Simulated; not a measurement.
# HgS (Fm-3m): further runs

Aim: see how the results for HgS move with the level of theory and the settings. Levels: PBE, LDA, RPBE+D4, RPBE+D3(BJ). Tasks: single point, relaxation of cell and atoms.

Everything below comes from runs of the program. Logs are shortened: lines on timing, memory, paths and dates and some standing lists are left out, and cuts for length are marked.

### 1 The crystal as given

The structure is cubic, space group Fm-3m (No. 225). The conventional cell has a = 5.582 Å, b = 5.582 Å, c = 5.582 Å, α = 90.00°, β = 90.00°, γ = 90.00°. Hg (site symmetry m-3m) has 6 S at 2.79 Å as nearest neighbours. S (site symmetry m-3m) has 6 Hg at 2.79 Å as nearest neighbours.

Measurements of this composition are mostly on another form, of space group No. 152.

### 2 Single point, PBE

File input.yaml:

```yaml
crystal:
  lattice:
    - [0.0, 2.790765, 2.790765]
    - [2.790765, 0.0, 2.790765]
    - [2.790765, 2.790765, 0.0]
  atoms:
    - { symbol: Hg, position: [0.0, 0.0, 0.0] }
    - { symbol: S, position: [0.5, 0.5, 0.5] }
kpoints:
  mp_grid: { grid: [4, 4, 4] }
scf:
  occupations: { method: fermi_dirac, width: 0.04 }
hamiltonian:
  xc: pbe
  pseudopotentials: { kind: all_electron, lapw: { basis_error: 0.003 } }
output:
  forces: true
  stress: true
  eigenvalues: true
```

Potentials or basis: all-electron LAPW, scalar-relativistic.

Run with:

```bash
dft run input.yaml --threads 1 --pin off --max-ram 3072MiB --backend cpu --events-out ev --progress --plain --runs-dir out
```

The log of the run:

```text
Warning: RAYON_NUM_THREADS=1 ignored (pool sized by the plan → 1); use --threads N
LAPW: plane waves up to 6.833 Å⁻¹, error target 3.0e-3 eV per atom; small_component_spin mean_spin; S in spheres of 1.212 Å, 14 of its electrons in bands, Dirac shells []; Hg in spheres of 1.579 Å, 34 of its electrons in bands, Dirac shells [] (how accurate: hamiltonian.pseudopotentials.lapw.basis_error, Limitations)
Engine: dft, aarch64-unknown-linux-gnu
Pseudopotentials: kind: all_electron
Pseudopotential: Hg, LAPW, valence charge 34, lapw/all_electron/scalar/gaussian/Hg, Koelling and Harmon's equation, gaussian nucleus
Pseudopotential: S, LAPW, valence charge 14, lapw/all_electron/scalar/gaussian/S, Koelling and Harmon's equation, gaussian nucleus
Functional definition: PBE
  parameter kappa = 0.804
  parameter beta = 0.06672455060314922
  exchange = pbe_x(kappa = kappa, mu = beta*pi^2/3)
  correlation = pbe_c(beta = beta)
Crystal: 2 atoms, lattice volume = 43.471 Å³
Basis set: ecut = 177.9051854306533 eV, 259 PW (Γ), exchange–correlation at level 2
Bands: 29, of which v1, the nominal top of the filled ones, is band 24 counted from 1 (23 counted from 0)
Symmetry: 48 space group operations
Space group: Fm-3m (ITA 225), of the structure as read, at distance tolerance 3.5e-5 Å
k-points: 8 of 64
Non-local potential: Hg, projectors of the file, none
Non-local potential: S, projectors of the file, none
Initial density: superposition of atomic densities (chi_scale 0.1, normalization cell, long waves kept (reshape's long-wave potential 0.00 eV rms))
Initial wavefunctions: plane waves of lowest kinetic energy (no species holds an atomic orbital)
Functional: x = pbe(κ = 0.804, μ = 0.2195149727645171), c = pbe(β = 0.06672455060314922)
iter 1 solved again at ethr=2.17e-3 eV; its pass at ethr=1.00e-1 eV (dr2=1.04e0 eV) is discarded
SCF iter   1: F=—  HF=-544692.944509 eV  |F-HF|=—  |Δ(HF+E_count)|=         —  Δρ=3.44e-2  dr2=1.04e0  ethr=2.17e-3  ⟨swp⟩=2.2  Hψ=1456  notcnv=0
preconditioner: auto → LDOS  [insulator: Δε(μ)=1.625 eV  Ē_g=11.868 eV  σ=0.040 eV  W_gap=0.54  n_scr=14 (ndim 8)  ℏωp=23.9 eV  f_vac=0.075  D(μ)=1.78/eV (n_scr^D=14)  ε∞_Penn≈5.1  β→1.0]
SCF iter   2: F=—  HF=-544692.613110 eV  |F-HF|=—  |Δ(HF+E_count)|=   3.31e-1  Δρ=1.28e-2  dr2=1.31e-1  ethr=2.17e-3  ⟨swp⟩=2.5  Hψ=718  notcnv=0
SCF iter   3: F=—  HF=-544692.511685 eV  |F-HF|=—  |Δ(HF+E_count)|=   1.01e-1  Δρ=9.53e-3  dr2=7.77e-2  ethr=2.72e-4  ⟨swp⟩=2.0  Hψ=712  notcnv=0
iter 4 solved again at ethr=2.63e-6 eV; its pass at ethr=1.62e-4 eV (dr2=1.26e-3 eV) is discarded
SCF iter   4: F=—  HF=-544692.466215 eV  |F-HF|=—  |Δ(HF+E_count)|=   4.55e-2  Δρ=1.68e-3  dr2=1.26e-3  ethr=2.63e-6  ⟨swp⟩=2.0  Hψ=1189  notcnv=0
SCF iter   5: F=—  HF=-544692.458027 eV  |F-HF|=—  |Δ(HF+E_count)|=   8.19e-3  Δρ=5.60e-4  dr2=7.30e-5  ethr=2.62e-6  ⟨swp⟩=2.6  Hψ=682  notcnv=0
SCF iter   6: F=—  HF=-544692.457982 eV  |F-HF|=—  |Δ(HF+E_count)|=   4.52e-5  Δρ=1.26e-4  dr2=2.73e-6  ethr=1.52e-7  ⟨swp⟩=2.0  Hψ=674  notcnv=0
SCF iter   7: F=-544692.457990 eV  HF=-544692.457990 eV  |F-HF|=8.51e-8  |Δ(HF+E_count)|=   8.07e-6  Δρ=1.37e-5  dr2=2.66e-8  ethr=5.69e-9  ⟨swp⟩=3.0  Hψ=723  notcnv=0
SCF 1 converged in 7 iterations: F = -544692.457990 eV  dr2 = 2.66e-8
SCF converged after 7 iterations
Free energy (F): -544692.457990 eV
Harris-Foulkes:  -544692.457990 eV  (|F-HF|=8.51e-8)
Internal energy: -544692.449831 eV  (E = F + TS)
E sigma→0 (E₀):  -544692.453910 eV
Entropy (-TS):   -0.008159 eV (-4.079 meV/atom)
Fermi energy:    12.500886 eV
--- Per-component energies (eV) ---
  E_band       = -2710.994229
  E_kinetic    = 621637.274189
  E_xc         = -10833.112522
  E_electrostatic = -1155496.611498  (all electrons and nuclei)
  E_smearing   = -0.008159  (= −TS)
  E_closure    = 0.000000  (closes the sum)
  E_atoms      = -544688.254852  (free atoms, spherical and without spin; not in F)
  Σ components = -544692.457990   (vs F -544692.457990, Δ=0.00e0)
  Basis errors (estimates in eV, not in F): energy 9.8e-4 per atom: plane waves 9.3e-4 (5.2e-4 summed), levels above the bands 1.1e-115, relativity 8.1e-8, radial functions 5.0e-5, core shells 1.8e-7; eigenvalues (radial functions only) 1.5e-4; not estimated: angular momenta, meshes, grids; target (lapw.basis_error) 3.0e-3; muffin-tin radii S 1.212 Å, Hg 1.579 Å
--- Forces (eV/Å), atoms counted from 1 ---
  atom   1  Hg    -0.00000000     0.00000000     0.00000000
  atom   2  S      0.00000000     0.00000000     0.00000000
  max |Σ_I F_I| component: 4.93e-31 eV/Å
--- Stress (GPa, compression-positive) ---
       -0.003356       0.000000       0.000000
        0.000000      -0.003356       0.000000
        0.000000       0.000000      -0.003356
  P = ⅓ Tr σ = -0.0034 GPa (-0.034 kbar)
--- Band table (eV; the first three rows and the last of 8) ---
  k-point 0: bands = ["-192.8486", "-137.6314", "-137.6314", "-137.6314", "-101.7682", "-79.7146", "-79.7109", "-79.7109", "-79.7109", "-79.7079", "-79.7079", "-79.7079", "-50.2348", "-50.2348", "-50.2348", "-0.7561", "6.1560", "6.1560", "6.1560", "6.1647", "6.1647", "11.1584", "11.1584", "11.1584", "11.4799", "21.9000", "21.9000", "21.9000", "23.1286"]
  k-point 1: bands = ["-192.8486", "-137.6314", "-137.6314", "-137.6314", "-101.7682", "-79.7146", "-79.7109", "-79.7109", "-79.7109", "-79.7079", "-79.7079", "-79.7079", "-50.2357", "-50.2350", "-50.2350", "-0.2679", "5.8620", "5.8620", "5.9416", "6.3133", "6.3133", "8.3686", "11.7963", "11.7963", "14.5181", "18.4298", "19.6515", "19.6515", "22.8230"]
  k-point 2: bands = ["-192.8486", "-137.6314", "-137.6314", "-137.6314", "-101.7682", "-79.7146", "-79.7109", "-79.7109", "-79.7109", "-79.7079", "-79.7079", "-79.7079", "-50.2365", "-50.2351", "-50.2351", "0.3699", "5.2837", "5.6038", "5.6038", "6.4777", "6.4777", "7.5151", "12.4970", "12.4970", "15.5307", "17.0922", "17.9494", "17.9494", "24.4406"]
  k-point 7: bands = ["-192.8486", "-137.6314", "-137.6314", "-137.6314", "-101.7682", "-79.7146", "-79.7109", "-79.7109", "-79.7109", "-79.7079", "-79.7079", "-79.7079", "-50.2360", "-50.2360", "-50.2355", "0.3149", "5.7993", "6.0997", "6.0997", "6.5815", "6.9812", "8.7730", "9.1576", "9.1576", "14.5231", "18.6609", "19.7170", "19.7170", "24.7491"]
```

Wall time 1.8 s (1 thread of Arm Neoverse V2, shared host); peak memory 0.22 GiB.

Results:

* Free energy: -544692.4580 eV
* Pressure: 0.0 GPa
* Band gap on the k mesh: none (metal or under the smearing width)

Caveat: the k mesh is coarse (spacing up to 0.49 Å⁻¹), so the values aren't converged; the k mesh is thin for a metal, which can move the energy by tens of meV per atom. The run has no spin-orbit coupling, so splittings on Hg are missing.

### 3 Single point, LDA

File input.yaml:

```yaml
crystal:
  lattice:
    - [0.0, 2.790765, 2.790765]
    - [2.790765, 0.0, 2.790765]
    - [2.790765, 2.790765, 0.0]
  atoms:
    - { symbol: Hg, position: [0.0, 0.0, 0.0] }
    - { symbol: S, position: [0.5, 0.5, 0.5] }
kpoints:
  mp_grid: { grid: [8, 8, 8] }
scf:
  occupations: { method: gaussian, width: 0.02 }
hamiltonian:
  xc: lda
  pseudopotentials: { kind: all_electron, lapw: { basis_error: 0.001 } }
output:
  forces: true
  stress: true
  eigenvalues: true
```

Potentials or basis: all-electron LAPW, scalar-relativistic.

Run with:

```bash
dft run input.yaml --threads 1 --pin off --max-ram 3072MiB --backend cpu --events-out ev --progress --plain --runs-dir out
```

The log of the run:

```text
Warning: RAYON_NUM_THREADS=1 ignored (pool sized by the plan → 1); use --threads N
LAPW: plane waves up to 7.292 Å⁻¹, error target 1.0e-3 eV per atom; small_component_spin mean_spin; S in spheres of 1.216 Å, 14 of its electrons in bands, Dirac shells []; Hg in spheres of 1.574 Å, 34 of its electrons in bands, Dirac shells [] (how accurate: hamiltonian.pseudopotentials.lapw.basis_error, Limitations)
[... 3 set-up lines as earlier in the session ...]
[... 49 lines left out ...]
       -7.181367       0.000000      -0.000000
        0.000000      -7.181367      -0.000000
       -0.000000      -0.000000      -7.181367
  P = ⅓ Tr σ = -7.1814 GPa (-71.814 kbar)
--- Band table (eV; the first three rows and the last of 29) ---
  k-point 0: bands = ["-192.3189", "-138.0297", "-138.0297", "-138.0297", "-102.2135", "-80.2423", "-80.2399", "-80.2399", "-80.2399", "-80.2381", "-80.2381", "-80.2381", "-50.5349", "-50.5349", "-50.5349", "-1.0826", "5.8749", "5.8749", "5.8763", "5.8763", "5.8763", "10.8205", "10.8205", "10.8205", "10.9881", "21.5258", "21.5258", "21.5258", "22.5781"]
  k-point 1: bands = ["-192.3189", "-138.0297", "-138.0297", "-138.0297", "-102.2135", "-80.2423", "-80.2399", "-80.2399", "-80.2399", "-80.2381", "-80.2381", "-80.2381", "-50.5352", "-50.5350", "-50.5350", "-0.9480", "5.7792", "5.7792", "5.8362", "5.9223", "5.9223", "9.2711", "11.0086", "11.0086", "12.5993", "19.8298", "20.8157", "20.8157", "22.2978"]
  k-point 2: bands = ["-192.3189", "-138.0297", "-138.0297", "-138.0297", "-102.2135", "-80.2423", "-80.2399", "-80.2399", "-80.2399", "-80.2381", "-80.2381", "-80.2381", "-50.5358", "-50.5351", "-50.5351", "-0.5860", "5.5678", "5.5678", "5.6438", "6.0368", "6.0368", "7.9824", "11.4679", "11.4679", "14.0743", "17.9633", "19.2131", "19.2131", "22.3214"]
  k-point 28: bands = ["-192.3189", "-138.0297", "-138.0297", "-138.0297", "-102.2135", "-80.2423", "-80.2399", "-80.2399", "-80.2399", "-80.2381", "-80.2381", "-80.2381", "-50.5361", "-50.5361", "-50.5357", "0.0161", "5.4964", "5.8094", "5.8094", "6.3146", "6.6984", "8.3643", "8.7997", "8.7997", "14.1312", "18.1870", "19.2586", "19.2586", "24.2846"]
```

Run time: 5 s. Hardware: 1 thread of Arm Neoverse V2, shared host; peak memory 0.28 GiB.

Results:

| Item | Value |
| --- | --- |
| Free energy | -544369.3001 eV |
| Pressure | -7.2 GPa |
| Band gap on the k mesh | none (metal or under the smearing width) |

The run has no spin-orbit coupling, so splittings on Hg are missing.

### 4 Relaxation of cell and atoms, RPBE+D4

Changes to input.yaml since step 3:

```diff
@@ -11,5 +11,6 @@
 scf:
-  occupations: { method: gaussian, width: 0.02 }
+  occupations: { method: fermi_dirac, width: 0.05 }
 hamiltonian:
-  xc: lda
+  xc: rpbe
+  dispersion: d4
   pseudopotentials: { kind: all_electron, lapw: { basis_error: 0.001 } }
@@ -18,2 +19,5 @@
   stress: true
-  eigenvalues: true
+relax:
+  f_tol: 0.01
+  max_steps: 60
+  cell: {}
```

Potentials or basis: all-electron LAPW, scalar-relativistic.

Run with:

```bash
dft run input.yaml --threads 1 --pin off --max-ram 3072MiB --backend cpu --events-out ev --progress --plain --runs-dir out
```

The log of the run:

```text
Warning: RAYON_NUM_THREADS=1 ignored (pool sized by the plan → 1); use --threads N
The last accepted step is kept in <dir> (removed where the run ends without a failure and the disk answers)
LAPW: plane waves up to 7.511 Å⁻¹, error target 1.0e-3 eV per atom; small_component_spin mean_spin; S in spheres of 1.172 Å, 14 of its electrons in bands, Dirac shells []; Hg in spheres of 1.535 Å, 34 of its electrons in bands, Dirac shells [] (how accurate: hamiltonian.pseudopotentials.lapw.basis_error, Limitations)
[... 4 set-up lines as earlier in the session ...]
Functional definition: RPBE
[... 2 set-up lines as earlier in the session ...]
  exchange = rpbe_x(kappa = kappa, mu = beta*pi^2/3)
[... 1 set-up line as earlier in the session ...]
Crystal: 2 atoms, lattice volume = 43.471 Å³
[... 73 lines left out ...]
  E_kinetic    = 621673.392919
  E_xc         = -10852.330632
  E_electrostatic = -1155531.458009  (all electrons and nuclei)
  E_disp       = -1.661018  (pairwise vdW)
  E_smearing   = -0.008222  (= −TS)
  E_closure    = 0.000000  (closes the sum)
  E_atoms      = -544707.050806  (free atoms, spherical and without spin; not in F)
  Σ components = -544712.064962   (vs F -544712.064962, Δ=0.00e0)
  Basis errors (estimates in eV, not in F): energy 4.1e-4 per atom: plane waves 3.8e-4 (2.1e-4 summed), levels above the bands 6.1e-79, relativity 9.2e-8, radial functions 2.4e-5, core shells 7.4e-7; eigenvalues (radial functions only) 2.1e-6; not estimated: angular momenta, meshes, grids; target (lapw.basis_error) 1.0e-3; muffin-tin radii S 1.150 Å, Hg 1.505 Å
--- Forces (eV/Å), atoms counted from 1 ---
  atom   1  Hg     0.00000000     0.00000000    -0.00000000
  atom   2  S      0.00000000     0.00000000    -0.00000000
  max |Σ_I F_I| component: 1.39e-30 eV/Å
--- Stress (GPa, compression-positive) ---
       -0.028241       0.000000       0.000000
        0.000000      -0.028241       0.000000
        0.000000       0.000000      -0.028241
  P = ⅓ Tr σ = -0.0282 GPa (-0.282 kbar)
--- Relaxed structure (4 steps of the walk, 4 accepted, 1 SCFs on fresh bases) ---
  F+E_penalty+E_count = -544712.06496202 eV   max|allowed force component| = 6.189e-31 eV/Å   (the final SCF, on the basis selected at the relaxed cell)
  cell:  # Å, volume = 40.9910 Å³
    - [1.643386998991274e-33, 2.736652597934954, 2.736652597934954]
    - [2.736652597934954, 1.1497728333045138e-33, 2.736652597934954]
    - [2.736652597934954, 2.736652597934954, 9.076131433595272e-34]
  atoms:
    - { symbol: Hg, position: [-1.653384343872363e-35, 1.6533843438723688e-35, 1.5096117922311914e-35] }
    - { symbol: S, position: [0.5, 0.5, 0.5] }
```

Wall time 17 s (1 thread of Arm Neoverse V2, shared host); peak memory 0.3 GiB.

What came out:

```yaml
Free_energy: -544712.0650 eV
Relaxed_volume: 20.50 Å³/atom
Relaxed_cell: a = 3.870 Å, b = 3.870 Å, c = 3.870 Å, α = 60.00°, β = 60.00°, γ = 60.00°
Space_group_after_relaxing_to_0.05_Å: Fm-3m (No. 225)
Energy_gained_by_relaxing: 16.2 meV/atom
Ionic_steps: 5
Pressure_after_relaxing: 0.0 GPa
```

The path:
```tsv
step	energy change (eV)	largest force (eV/Å)	volume (Å³)
1	0.0000	0.0000	43.47
2	-0.0170	0.0000	39.42
3	-0.0322	0.0000	41.17
4	-0.0325	0.0000	40.99
5	-0.0325	0.0000	40.99
```

Final structure:
```xyz
2
Lattice="0.0000 2.7367 2.7367 2.7367 0.0000 2.7367 2.7367 2.7367 0.0000" Properties=species:S:1:pos:R:3 pbc="T T T"
Hg    0.0000    0.0000    0.0000
S     2.7367    2.7367    2.7367
```

### 5 Relaxation of cell and atoms, RPBE+D3(BJ)

Changes to input.yaml since step 4:

```diff
@@ -14,3 +14,3 @@
   xc: rpbe
-  dispersion: d4
+  dispersion: d3bj
   pseudopotentials: { kind: all_electron, lapw: { basis_error: 0.001 } }
@@ -20,3 +20,3 @@
 relax:
-  f_tol: 0.01
+  f_tol: 0.005
   max_steps: 60
```

Run with:

```bash
dft run input.yaml --threads 1 --pin off --max-ram 3072MiB --backend cpu --events-out ev --progress --plain --runs-dir out
```

Run time: 19 s. Hardware: 1 thread of Arm Neoverse V2, shared host; peak memory 0.3 GiB.

It converged, with:

```yaml
Free_energy: -544713.8588 eV
Relaxed_volume: 17.95 Å³/atom
Relaxed_cell: a = 3.703 Å, b = 3.703 Å, c = 3.703 Å, α = 60.00°, β = 60.00°, γ = 60.00°
Space_group_after_relaxing_to_0.05_Å: Fm-3m (No. 225)
Energy_gained_by_relaxing: 197.3 meV/atom
Ionic_steps: 6
Pressure_after_relaxing: 0.0 GPa
```

The path:
| step | energy change (eV) | largest force (eV/Å) | volume (Å³) |
| --- | --- | --- | --- |
| 1 | 0.0000 | 0.0000 | 43.47 |
| 2 | -0.3734 | 0.0000 | 37.42 |
| 3 | -0.3891 | 0.0000 | 35.18 |
| 4 | -0.3947 | 0.0000 | 35.97 |
| 5 | -0.3947 | 0.0000 | 35.91 |
| 6 | -0.3947 | 0.0000 | 35.91 |

Final structure:
```cif
data_structure
_symmetry_space_group_name_H-M 'P 1'
_symmetry_Int_Tables_number 1
_cell_length_a 3.7031
_cell_length_b 3.7031
_cell_length_c 3.7031
_cell_angle_alpha 60.000
_cell_angle_beta 60.000
_cell_angle_gamma 60.000
_cell_volume 35.91
loop_
_atom_site_label
_atom_site_type_symbol
_atom_site_fract_x
_atom_site_fract_y
_atom_site_fract_z
_atom_site_occupancy
Hg1 Hg 0.00000 0.00000 0.00000 1
S1 S 0.50000 0.50000 0.50000 1
```

Caveat: the volume moved by over 15 %.

### 6 The runs side by side

| task | level | cell | k mesh | cutoff (eV) | smearing | basis error allowed | mesh quality | gap on the mesh (eV) | pressure (GPa) | relaxed volume (Å³/atom) |
| --- | --- | --- | --- | --- | --- | --- | --- | --- | --- | --- |
| single point | PBE | as given | 4 × 4 × 4 | 178 | fermi-dirac 0.04 eV | 0.003 eV/atom | coarse | none | 0.0 | - |
| single point | LDA | as given | 8 × 8 × 8 | 203 | gaussian 0.02 eV | 0.001 eV/atom | not flagged | none | -7.2 | - |
| relaxation of cell and atoms | RPBE+D4 | relaxed | 8 × 8 × 8 | - | fermi-dirac 0.05 eV | 0.001 eV/atom | not flagged | - | 0.0 | 20.50 |
| relaxation of cell and atoms | RPBE+D3(BJ) | relaxed | 8 × 8 × 8 | - | fermi-dirac 0.05 eV | 0.001 eV/atom | not flagged | - | 0.0 | 17.95 |

Alike in all rows: potentials or basis all-electron LAPW, scalar-relativistic; no spin polarisation.

Caveats: some runs use coarse meshes; the k mesh is thin for a metal, which can move the energy by tens of meV per atom (some runs); the volume moved by over 15 % (some runs).

Compare energies only between runs with the same functional and basis.
